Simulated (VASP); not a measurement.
Results of a calculation; reference values are marked as such.
# Projections on local functions: plain input against converged settings

Plain means here: program defaults, k points 0.5 per Å apart. The error is the difference from a run with the tightest settings of the same material. Wanted: filling of the local functions (per spin) within 0.005.

| Material | Functional | Filling of the local functions (per spin): error | Worst error over its tolerance |
|---|---|---|---|
| Si (Fd-3m) | LDA | 0.0233 | 4.7 |
| InP (F-43m) | PBE | 0.0285 | 5.7 |
| Ge (Fd-3m) | LDA | 0.0175 | 3.5 |
| BN (F-43m) | PBEsol | 0.0174 | 3.5 |
| AlN (F-43m) | PBE | 0.0073 | 1.5 |
| Ni₃Al (Pm-3m) | PBE | 0.0841 | 17 |

6 of the 6 plain inputs miss the tolerance; the largest miss is Ni₃Al (Pm-3m), at 17 times it.

Time and hardware: 6 timed runs behind this (inputs of 2 to 4 atoms) took 68 s to 14 min of wall time each (median 2.6 min), on 2 to 4 MPI ranks of various Intel Xeon processors. The hosts were shared, so the times are rough.
